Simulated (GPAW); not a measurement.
# TaS2 (P-3m1) in GPAW: notebook

The runs below take TaS2 through single point, relaxation of cell and atoms, with LDA+U, PBE+U, RPBE+D3(BJ), PBEsol.

All numbers are computed with GPAW 26.7.0; they aren't measurements. Logs are shortened: lines on timing, memory, paths and dates and some standing lists are left out, and cuts for length are marked. The log counts tension as positive stress, the text compression.

## 1. Starting point

Symmetry: P-3m1, No. 164, trigonal system. Conventional cell: a = 3.350 Å, b = 3.350 Å, c = 5.860 Å, α = 90.00°, β = 90.00°, γ = 120.00°. Ta (site symmetry -3m) has 6 S at 2.43 Å as nearest neighbours. Around S (site symmetry 3m) lie 3 Ta at 2.43 Å.

## 2. Single point, LDA+U (volume scaled by 1.08)

The input, run.py:

```python
from ase.dft.bandgap import bandgap
from ase.io import read, write
from ase.units import GPa
from gpaw import GPAW, PW

atoms = read('TaS2.cif')

calc = GPAW(mode=PW(400),
            xc='LDA',
            kpts={'size': (7, 7, 4), 'gamma': True},
            occupations={'name': 'fermi-dirac', 'width': 0.01},
            setups={'Ta': '5:d,4.5'},
            nbands=-13,
            convergence={'density': 1e-05, 'energy': 1e-05},
            maxiter=150,
            txt='gpaw.txt')
atoms.calc = calc
energy = atoms.get_potential_energy()
forces = atoms.get_forces()
stress = atoms.get_stress()
calc.write('gs.gpw')
write('result.traj', atoms)
print(f'Energy: {energy:.6f} eV')
print('Forces (eV/A):')
print(forces.round(4))
print('Stress (GPa):', (stress / GPa).round(3))
print('Fermi level:', round(calc.get_fermi_level(), 4), 'eV')
print(f'Gap: {bandgap(calc)[0]:.4f} eV, direct: {bandgap(calc, direct=True)[0]:.4f} eV')
```

The input, TaS2.cif:

```cif
data_TaS2
_cell_length_a 3.43705165
_cell_length_b 3.43705165
_cell_length_c 6.01227543
_cell_angle_alpha 90.00000000
_cell_angle_beta 90.00000000
_cell_angle_gamma 120.00000000
_space_group_name_H-M_alt 'P-3m1'
_space_group_name_Hall '-P 3 2"'
_space_group_IT_number 164
loop_
_space_group_symop_operation_xyz
'x,y,z'
'-x,-y,-z'
'-y,x-y,z'
'y,-x+y,-z'
'-x+y,-x,z'
'x-y,x,-z'
'y,x,-z'
'-y,-x,z'
'x-y,-y,-z'
'-x+y,y,z'
'-x,-x+y,-z'
'x,x-y,z'
loop_
_atom_site_label
_atom_site_type_symbol
_atom_site_symmetry_multiplicity
_atom_site_Wyckoff_symbol
_atom_site_fract_x
_atom_site_fract_y
_atom_site_fract_z
_atom_site_occupancy
Ta1 Ta 1 a 0.0000000000 0.0000000000 0.0000000000 1
S1 S 2 d 0.6666666667 0.3333333333 0.7500000000 1
```

Potentials or basis: the program's PAW data sets (release 1.2.1) made for this functional, other valence, pw.

Launch:

```bash
$ OMP_NUM_THREADS=1 python run.py
```

gpaw.txt:

```text
__  _  _
 | _ |_)|_||  |
 |__||  | ||/\| - 26.7.0

Input parameters:
  mode=PW(ecut=400.0),
  convergence={'density': 1e-05, 'energy': 1e-05},
  kpts=MonkhorstPack(size=(7, 7, 4), gamma=True),
  maxiter=150,
  nbands=-13,
  occupations=Occupations(name='fermi-dirac', width=0.01),
  setups={'Ta': '5:d,4.5'},
  xc=XC(name='LDA')

Diagonalizing LCAO Hamiltonian
Converting LCAO to pw mode

            S

         S

       Ta

Atoms  # Å, Bohr magnetons
|   | symbol |         x |        y |        z |    initial magnetic moments |
|---|--------|-----------|----------|----------|-----------------------------|
| 0 |     Ta |  0.000000 | 0.000000 | 0.000000 | ( 0.0000,  0.0000,  0.0000) |
| 1 |      S |  1.718526 | 0.992191 | 4.509207 | ( 0.0000,  0.0000,  0.0000) |
| 2 |      S | -0.000000 | 1.984383 | 1.503069 | ( 0.0000,  0.0000,  0.0000) |

Unit cell  # Å
| periodic |         x |        y |        z |  lengths |     angles |
|----------|-----------|----------|----------|----------|------------|
|      yes |  3.437052 | 0.000000 | 0.000000 | 3.437052 |  90.000000 |
|      yes | -1.718526 | 2.976574 | 0.000000 | 3.437052 |  90.000000 |
|      yes |  0.000000 | 0.000000 | 6.012275 | 6.012275 | 120.000000 |

Number of symmetries: 12
Symmetry operations  # r_c * U_cc + t_c -> r_c
|    | kind |            matrix            |
|----|------|------------------------------|
|  0 |  σ   |  1, 1, 0,  0,-1, 0,  0, 0, 1 |
|  1 |  S6  |  1, 1, 0, -1, 0, 0,  0, 0,-1 |
|  2 |  E   |  1, 0, 0,  0, 1, 0,  0, 0, 1 |
|  3 |  C2  |  1, 0, 0, -1,-1, 0,  0, 0,-1 |
|  4 |  C2  |  0, 1, 0,  1, 0, 0,  0, 0,-1 |
|  5 |  C3  |  0, 1, 0, -1,-1, 0,  0, 0, 1 |
|  6 |  S6  |  0,-1, 0,  1, 1, 0,  0, 0,-1 |
|  7 |  σ   |  0,-1, 0, -1, 0, 0,  0, 0, 1 |
|  8 |  σ   | -1, 0, 0,  1, 1, 0,  0, 0, 1 |
|  9 |  i   | -1, 0, 0,  0,-1, 0,  0, 0,-1 |
| 10 |  C3  | -1,-1, 0,  1, 0, 0,  0, 0, 1 |
| 11 |  C2  | -1,-1, 0,  0, 1, 0,  0, 0,-1 |

BZ-sampling:
  Number of BZ points: 196
  Number of IBZ points: 28

  Monkhorst-Pack size: [7, 7, 4]
  Monkhorst-Pack shift: [0.0, 0.0, 0.125]

K-points  # in reciprocal-cell coordinates
|     |                                coordinates |     weight |
|-----|--------------------------------------------|------------|
|   0 | (  0.00000000,   0.00000000,   0.00000000) | 0.00510204 |
|   1 | (  0.00000000,   0.00000000,   0.25000000) | 0.01020408 |
|   2 | (  0.00000000,   0.00000000,   0.50000000) | 0.00510204 |
|   3 | (  0.14285714,   0.00000000,  -0.25000000) | 0.03061224 |
|   4 | (  0.14285714,   0.00000000,   0.00000000) | 0.03061224 |
|   5 | (  0.14285714,   0.00000000,   0.25000000) | 0.03061224 |
|   6 | (  0.14285714,   0.00000000,   0.50000000) | 0.03061224 |
|   7 | (  0.28571429,  -0.14285714,   0.00000000) | 0.03061224 |
|   8 | (  0.28571429,  -0.14285714,   0.25000000) | 0.06122449 |
|   9 | (  0.28571429,  -0.14285714,   0.50000000) | 0.03061224 |
| ... |                                            |            |
|  27 | (  0.42857143,   0.42857143,   0.50000000) | 0.03061224 |

Plane wave coefficients: 1136
Cutoff: 400.0 eV

Spin-components: 1 (collinear spins)
Bands:           21
Projectors:      16
Spin-degeneracy: 2
Datatype:        complex128

Density:
  Valence electrons: 17.0
  Components: 1
  Grid points: [16 16 28]
  Charge: 0.0  # |e|

Potential:
  Grid points: [16 16 28]

species:
  Ta:
    name:    Tantalum
    Z:       73.0
    valence: 5
    core:    68
    charge:  0.0  # [|e|]
    Hubbard: {U: 4.5,  # eV
              l: 2,
              scale: True}
    compensation charges:
      type: gauss
      rc: 0.47  # [Å]
      lmax: 2
    cutoffs:
      filter: 2.63  # [Å]
      core: 3.60  # [Å]
    projectors
    | kind |    occ | energy [eV] | rcut [Å] |
    |------|--------|-------------|----------|
    |   6s |  2.000 |      -5.598 |    1.482 |
    |   6p |  0.000 |      -1.483 |    1.482 |
    |   5d |  3.000 |      -3.794 |    1.482 |
    |    s |        |      21.613 |    1.482 |
    |    p |        |      25.729 |    1.482 |
    |    d |        |      23.417 |    1.482 |

    Using partial waves for Ta as LCAO basis

  S:
    name:    Sulfur
    Z:       16.0
    valence: 6
    core:    10
    charge:  0.0  # [|e|]
    compensation charges:
      type: gauss
      rc: 0.24  # [Å]
      lmax: 2
    cutoffs:
      filter: 1.77  # [Å]
      core: 1.66  # [Å]
    projectors
    | kind |    occ | energy [eV] | rcut [Å] |
    |------|--------|-------------|----------|
    |   3s |  2.000 |     -17.278 |    0.974 |
    |   3p |  4.000 |      -7.106 |    0.979 |
    |    s |        |       9.933 |    0.974 |
    |    p |        |      20.105 |    0.979 |
    |    d |        |       0.000 |    0.900 |

    Using partial waves for S as LCAO basis

Reference energy: -445571.487478  # eV

eigensolver:
  PPCG
  Converge bands: occupied
  niter=2

density mixing:
  MSR1-Mixer
  Pratt-step length: 0.05
  Maximum mixing coefficient: 0.75
  Old densities: 10
  SVD Regularization: 0.005
  Good broyden scale: 1.0
  Trust region scale: 1.0
  Backstep threshold: 4.0
  History deletion threshold: 6.0
  Fourier metric: weight=20.0, sigma=0.015

occupation numbers:
  Fermi-Dirac:
    width: 0.0100  # eV

poisson solver:
  ecut: 3200.0  # eV

xc functional:
  name: None

convergence criteria:
- Maximum integral of absolute [dens]ity change: 1e-05 electrons / valence electron
- Maximum [total energy] change in last 3 cyles: 1e-05 eV / valence electron
- Maximum integral of absolute [eigenst]ate change: 4e-08 eV^2 / valence electron
maximum number of iterations: 150

SCF iterations
|iter     | |      energy | eigst |  dens |
|---------|-|-------------|-------|-------|
|iter:   1| |  -19.229985 | +0.14 |       |
|iter:   2| |  -18.944256 | -1.63 | -0.86 |
|iter:   3| |  -18.131207 | -1.34 | -0.91 |
|iter:   4| |  -18.154268 | -2.69 | -1.46 |
|iter:   5| |  -18.173893 | -3.20 | -1.72 |
|iter:   6| |  -18.177027 | -3.71 | -2.03 |
|iter:   7| |  -18.178487 | -4.36 | -2.57 |
|iter:   8| |  -18.178882 | -5.29 | -3.14 |
|iter:   9| |  -18.179223 | -5.02 | -3.27 |
|iter:  10| |  -18.179458 | -5.20 | -3.50 |
|iter:  11| |  -18.179465 | -5.15 | -3.57 |
|iter:  12| |  -18.179459c| -6.59 | -4.09 |
|iter:  13| |  -18.179452c| -7.21 | -4.45 |
|iter:  14| |  -18.179452c| -7.98c| -5.03c|

Converged in 14 steps
Energy contributions relative to reference atoms: (reference = -445571.487478)

Energy contributions:
  Kinetic:           0.411171
  Coulomb:          -4.791802
  Zero:              0.399391
  External:          0.000000
  Xc:              -14.196773
  Entropy:          -0.002878
  Spinorbit:         0.000000
  ----------------------------
  Free energy:     -18.180891
  Extrapolated:    -18.179452

dipole moment: (-5.072759, -8.786275, -17.747084)  # |e|*Ang

Fermi level: 6.854
Eigenvalues  # (at kpt = [0.000, 0.000, 0.000])
| band index |      eig [eV] | occ [0-2] |
|------------|---------------|-----------|
|          0 |        -8.188 |     2.000 |
|        ... |               |           |
|          2 |         0.007 |     2.000 |
|          3 |         2.617 |     2.000 |
|          4 |         2.618 |     2.000 |
|          5 |         5.238 |     2.000 |
|          6 |         5.715 |     2.000 |
|          7 |         5.715 |     2.000 |
[... 8 lines left out ...]
|         16 |        15.245 |     0.000 |
|         17 |        17.485 |     0.000 |
|        ... |               |           |
|         20 |        19.927 |     0.000 |

No gap
No difference between direct/indirect transitions

Forces  # eV/Ang
|        x |       y |        z |
|----------|---------|----------|
| -0.00000 | 0.00000 |  0.00000 |  # Ta   0
|  0.00000 | 0.00000 |  0.03309 |  # S    1
| -0.00000 | 0.00000 | -0.03309 |  # S    2

Stress tensor  # eV/Ang^3
|         x |         y |         z |
|-----------|-----------|-----------|
|  0.019468 | -0.000000 |  0.000000 |
| -0.000000 |  0.019468 | -0.000000 |
|  0.000000 |  0.000000 |  0.012879 |

# Writing to gs.gpw (mode='')
```

stdout:

```text
Energy: -18.179452 eV
Forces (eV/A):
[[-0.      0.      0.    ]
 [ 0.      0.      0.0331]
 [-0.      0.     -0.0331]]
Stress (GPa): [ 3.119  3.119  2.064 -0.     0.    -0.   ]
Fermi level: 6.8539 eV
Gap: 0.0000 eV, direct: 0.0000 eV
```

Wall time 12 s (1 thread of Arm Neoverse V2, shared host); peak memory 0.15 GiB.

These settings aren't checked as converged: the numbers below hold their error.

What came out:

```
Free energy            : -18.1809 eV
Pressure               : -2.8 GPa
Largest force          : 0.033 eV/Å
Band gap on the k mesh : none (metal or under the smearing width)
```

Caveat: the cutoff is short for stress and forces, so pressures can be off by a GPa or more; U without spin polarisation on a metal has little footing.

## 3. Single point, PBE+U

Edit run.py of step 2 so:

```diff
@@ -1,13 +1,23 @@
 from ase.dft.bandgap import bandgap
-from ase.io import read, write
+from ase.io import write
+from ase.spacegroup import crystal
 from ase.units import GPa
-from gpaw import GPAW, PW
+from gpaw import GPAW, PW, setup_paths
 
-atoms = read('TaS2.cif')
+setup_paths.insert(0, '.')
 
-calc = GPAW(mode=PW(400),
-            xc='LDA',
+# Ta 1a
+# S 2d
+atoms = crystal(['Ta', 'S'],
+                basis=[[0.0, 0.0, 0.0],
+                       [0.6666666667, 0.3333333333, 0.75]],
+                spacegroup=164, setting=1,  # P-3m1
+                cellpar=[3.35, 3.35, 5.86, 90.0, 90.0, 120.0],
+                primitive_cell=True)
+
+calc = GPAW(mode=PW(450),
+            xc='PBE',
             kpts={'size': (7, 7, 4), 'gamma': True},
             occupations={'name': 'fermi-dirac', 'width': 0.01},
-            setups={'Ta': '5:d,4.5'},
+            setups={'S': 'jth', 'Ta': 'jth:d,6.0'},
             nbands=-13,
```

Potentials or basis: JTH PAW 2.0, PBE, pw.

Launch:

```bash
$ OMP_NUM_THREADS=1 python run.py
```

gpaw.txt:

```text
__  _  _
 | _ |_)|_||  |
 |__||  | ||/\| - 26.7.0

Input parameters:
  mode=PW(ecut=450.00000000000006),
  convergence={'density': 1e-05, 'energy': 1e-05},
  kpts=MonkhorstPack(size=(7, 7, 4), gamma=True),
  maxiter=150,
  nbands=-13,
  occupations=Occupations(name='fermi-dirac', width=0.01),
  setups={'S': 'jth', 'Ta': 'jth:d,6.0'},
  xc=XC(name='PBE')

Diagonalizing LCAO Hamiltonian
Converting LCAO to pw mode

            S

         S

       Ta

Atoms  # Å, Bohr magnetons
|   | symbol |         x |        y |        z |    initial magnetic moments |
|---|--------|-----------|----------|----------|-----------------------------|
| 0 |     Ta |  0.000000 | 0.000000 | 0.000000 | ( 0.0000,  0.0000,  0.0000) |
| 1 |      S |  1.675000 | 0.967062 | 4.395000 | ( 0.0000,  0.0000,  0.0000) |
| 2 |      S | -0.000000 | 1.934123 | 1.465000 | ( 0.0000,  0.0000,  0.0000) |

Unit cell  # Å
| periodic |         x |        y |        z |  lengths |     angles |
|----------|-----------|----------|----------|----------|------------|
|      yes |  3.350000 | 0.000000 | 0.000000 | 3.350000 |  90.000000 |
|      yes | -1.675000 | 2.901185 | 0.000000 | 3.350000 |  90.000000 |
|      yes |  0.000000 | 0.000000 | 5.860000 | 5.860000 | 120.000000 |

Number of symmetries: 12
Symmetry operations  # r_c * U_cc + t_c -> r_c
|    | kind |            matrix            |
|----|------|------------------------------|
|  0 |  σ   |  1, 1, 0,  0,-1, 0,  0, 0, 1 |
|  1 |  S6  |  1, 1, 0, -1, 0, 0,  0, 0,-1 |
|  2 |  E   |  1, 0, 0,  0, 1, 0,  0, 0, 1 |
|  3 |  C2  |  1, 0, 0, -1,-1, 0,  0, 0,-1 |
|  4 |  C2  |  0, 1, 0,  1, 0, 0,  0, 0,-1 |
|  5 |  C3  |  0, 1, 0, -1,-1, 0,  0, 0, 1 |
|  6 |  S6  |  0,-1, 0,  1, 1, 0,  0, 0,-1 |
|  7 |  σ   |  0,-1, 0, -1, 0, 0,  0, 0, 1 |
|  8 |  σ   | -1, 0, 0,  1, 1, 0,  0, 0, 1 |
|  9 |  i   | -1, 0, 0,  0,-1, 0,  0, 0,-1 |
| 10 |  C3  | -1,-1, 0,  1, 0, 0,  0, 0, 1 |
| 11 |  C2  | -1,-1, 0,  0, 1, 0,  0, 0,-1 |

BZ-sampling:
  Number of BZ points: 196
  Number of IBZ points: 28

  Monkhorst-Pack size: [7, 7, 4]
  Monkhorst-Pack shift: [0.0, 0.0, 0.125]

K-points  # in reciprocal-cell coordinates
|     |                                coordinates |     weight |
|-----|--------------------------------------------|------------|
|   0 | (  0.00000000,   0.00000000,   0.00000000) | 0.00510204 |
|   1 | (  0.00000000,   0.00000000,   0.25000000) | 0.01020408 |
|   2 | (  0.00000000,   0.00000000,   0.50000000) | 0.00510204 |
|   3 | (  0.14285714,   0.00000000,  -0.25000000) | 0.03061224 |
|   4 | (  0.14285714,   0.00000000,   0.00000000) | 0.03061224 |
|   5 | (  0.14285714,   0.00000000,   0.25000000) | 0.03061224 |
|   6 | (  0.14285714,   0.00000000,   0.50000000) | 0.03061224 |
|   7 | (  0.28571429,  -0.14285714,   0.00000000) | 0.03061224 |
|   8 | (  0.28571429,  -0.14285714,   0.25000000) | 0.06122449 |
|   9 | (  0.28571429,  -0.14285714,   0.50000000) | 0.03061224 |
| ... |                                            |            |
|  27 | (  0.42857143,   0.42857143,   0.50000000) | 0.03061224 |

Plane wave coefficients: 1263
Cutoff: 450.00000000000006 eV

Spin-components: 1 (collinear spins)
Bands:           25
Projectors:      14
Spin-degeneracy: 2
Datatype:        complex128

Density:
  Valence electrons: 25.0
  Components: 1
  Grid points: [18 18 30]
  Charge: 0.0  # |e|

Potential:
  Grid points: [18 18 30]

species:
  Ta:
    name:    Tantalum
    Z:       73.0
    valence: 13
    core:    60
    charge:  0.0  # [|e|]
    Hubbard: {U: 6.0,  # eV
              l: 2,
              scale: True}
    compensation charges:
      type: sinc
      rc: 1.12  # [Å]
      lmax: 2
    cutoffs:
      filter: 1.28  # [Å]
      core: 3.50  # [Å]
    projectors
    | kind |    occ | energy [eV] | rcut [Å] |
    |------|--------|-------------|----------|
    |   5s |  2.000 |     -73.003 |    1.172 |
    |   6s |  2.000 |      -5.443 |    1.172 |
    |   5p |  6.000 |     -39.399 |    1.272 |
    |   6p |  0.000 |      -1.391 |    1.272 |
    |   5d |  3.000 |      -3.591 |    1.172 |
    |    d |        |       4.082 |    1.172 |

    Using partial waves for Ta as LCAO basis

  S:
    name:    Sulfur
    Z:       16.0
    valence: 6
    core:    10
    charge:  0.0  # [|e|]
    compensation charges:
      type: sinc
      rc: 0.74  # [Å]
      lmax: 2
    cutoffs:
      filter: 1.01  # [Å]
      core: 1.67  # [Å]
    projectors
    | kind |    occ | energy [eV] | rcut [Å] |
    |------|--------|-------------|----------|
    |   3s |  2.000 |     -17.256 |    1.007 |
    |    s |        |      54.423 |    1.007 |
    |   3p |  4.000 |      -7.009 |    1.007 |
    |    p |        |       6.803 |    1.007 |

    Using partial waves for S as LCAO basis

Reference energy: -446338.870944  # eV

eigensolver:
  PPCG
  Converge bands: occupied
  niter=2

density mixing:
  MSR1-Mixer
  Pratt-step length: 0.05
  Maximum mixing coefficient: 0.75
  Old densities: 10
  SVD Regularization: 0.005
  Good broyden scale: 1.0
  Trust region scale: 1.0
  Backstep threshold: 4.0
  History deletion threshold: 6.0
  Fourier metric: weight=20.0, sigma=0.015

occupation numbers:
  Fermi-Dirac:
    width: 0.0100  # eV

poisson solver:
  ecut: 3600.0000000000005  # eV

xc functional:
  name: PBE with 2 nearest neighbor stencil

convergence criteria:
- Maximum integral of absolute [dens]ity change: 1e-05 electrons / valence electron
- Maximum [total energy] change in last 3 cyles: 1e-05 eV / valence electron
- Maximum integral of absolute [eigenst]ate change: 4e-08 eV^2 / valence electron
maximum number of iterations: 150

SCF iterations
|iter     | |      energy | eigst |  dens |
|---------|-|-------------|-------|-------|
|iter:   1| |  -15.721232 | +0.30 |       |
|iter:   2| |  -15.505359 | -0.89 | -0.99 |
|iter:   3| |  -14.569776 | -1.08 | -1.04 |
|iter:   4| |  -14.534825 | -2.28 | -1.52 |
|iter:   5| |  -14.537424 | -3.09 | -1.79 |
|iter:   6| |  -14.542727 | -3.46 | -2.05 |
|iter:   7| |  -14.543758 | -4.70 | -2.96 |
|iter:   8| |  -14.544353 | -5.00 | -3.25 |
|iter:   9| |  -14.544406 | -5.67 | -3.72 |
|iter:  10| |  -14.544408c| -6.49 | -4.08 |
|iter:  11| |  -14.544406c| -7.14 | -4.46 |
|iter:  12| |  -14.544405c| -7.81c| -4.87 |
|iter:  13| |  -14.544405c| -8.58c| -5.84c|

Converged in 13 steps
Energy contributions relative to reference atoms: (reference = -446338.870944)

Energy contributions:
  Kinetic:          30.191653
  Coulomb:         -30.888253
  Zero:              0.606935
  External:          0.000000
  Xc:              -14.454298
  Entropy:          -0.000885
  Spinorbit:         0.000000
  ----------------------------
  Free energy:     -14.544847
  Extrapolated:    -14.544405

dipole moment: (-11.562205, -20.026326, -40.450459)  # |e|*Ang

Fermi level: 7.668
Eigenvalues  # (at kpt = [0.000, 0.000, 0.000])
| band index |      eig [eV] | occ [0-2] |
|------------|---------------|-----------|
|          0 |       -63.112 |     2.000 |
|        ... |               |           |
|          4 |        -8.187 |     2.000 |
|          5 |        -6.029 |     2.000 |
|          6 |         0.124 |     2.000 |
|          7 |         2.993 |     2.000 |
|          8 |         2.993 |     2.000 |
|          9 |         5.725 |     2.000 |
[... 8 lines left out ...]
|         18 |        12.518 |     0.000 |
|         19 |        15.902 |     0.000 |
|        ... |               |           |
|         24 |        20.963 |     0.000 |

No gap
No difference between direct/indirect transitions

Forces  # eV/Ang
|        x |        y |        z |
|----------|----------|----------|
| -0.00000 |  0.00000 |  0.00000 |  # Ta   0
|  0.00000 | -0.00000 | -1.69989 |  # S    1
|  0.00000 |  0.00000 |  1.69989 |  # S    2

Stress tensor  # eV/Ang^3
|         x |         y |         z |
|-----------|-----------|-----------|
| -0.088860 |  0.000000 |  0.000000 |
|  0.000000 | -0.088860 | -0.000000 |
|  0.000000 | -0.000000 | -0.101782 |

# Writing to gs.gpw (mode='')
```

Run time: 21 s. Hardware: 1 thread of Arm Neoverse V2, shared host; peak memory 0.15 GiB.

Results:

```yaml
Free_energy: -14.5448 eV
Pressure: 14.9 GPa
Largest_force: 1.700 eV/Å
Band_gap_on_the_k_mesh: none (metal or under the smearing width)
```

Forces in eV/Å, atoms in the order of the input:
```
Ta   0.000  0.000  0.000
S    0.000  0.000 -1.700
S    0.000  0.000  1.700
```

Stress tensor (GPa, compression positive):
```
14.24  0.00  0.00
 0.00 14.24  0.00
 0.00  0.00 16.31
```

Caveat: the cutoff is short for stress and forces, so pressures can be off by a GPa or more; the program truncates these outside data sets; this functional lacks dispersion, which binds the layers, so the pressure and a relaxed spacing across them are unreliable; U without spin polarisation on a metal has little footing.

[end of part 1 of 2]
